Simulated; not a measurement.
A crystal relaxed with r2SCAN+rVV10 has space group P2_1/c (No. 14) and a = 7.678 Å, b = 4.797 Å, c = 11.318 Å, β = 116.7°.

```tsv
atom	site	x	y	z
Xx	4e	0.8227	0.6653	0.7522
Se	4e	0.7052	0.5000	0.3505
Se	4e	0.4232	0.6724	0.3461
Cl	4e	0.0943	0.4168	0.8871
```

With r2SCAN the valence top lies at k = (0.427, 0, 0.391) and the conduction bottom at Γ, 0.71 eV higher; the smallest vertical gap, at Γ, is 0.84 eV. The HSE06 gap is indirect, 1.54 eV (k = (0.427, 0, 0.391) to Γ), below the direct gap of 1.65 eV at Γ. Meshes: r2SCAN 4×6×4, HSE06 2×4×2.

Problem. Which element is Xx?
A. Li
B. Ag
C. Cu
D. Au

Solution. C. Xx is Cu: a 16-atom cell of CuSe2Cl (P2_1/c) from a materials database. Around Cu lie 2 Cl at 2.29 Å and 2 Se at 2.35 Å; around Se lie 2 Se at 2.30–2.53 Å and 1 Cu at 2.35 Å; around Cl lie 2 Cu at 2.29 Å.

Spin-unpolarised throughout; all numbers are computed.

The runs are scalar-relativistic, without spin-orbit coupling.

Where an edge lies off the special points, it is a point of the mesh or the k point where a search put PBE's edge or least direct gap, reused for the other functionals, whose own edges may lie a little apart.

Coordinates of k points refer to the reciprocal vectors of the primitive cell of the runs.

The meshes of the hybrids are coarse, so their gaps aren't converged to the digits shown.

Cost: 6 timed runs behind this (inputs of 16 atoms) needed 7.4 s to 3.7 min of wall time each (median 24 s), on one NVIDIA H100 GPU, with 2 threads of AMD EPYC 7R13 (Zen 3). For example: r2SCAN single point, 7.4 s; PBE band structure, 7.9 s; r2SCAN+rVV10 relaxation, 31 s; HSE06 single point, 1.9 min. This isn't a like-for-like benchmark. The hosts were shared with other jobs. The program was a development build.
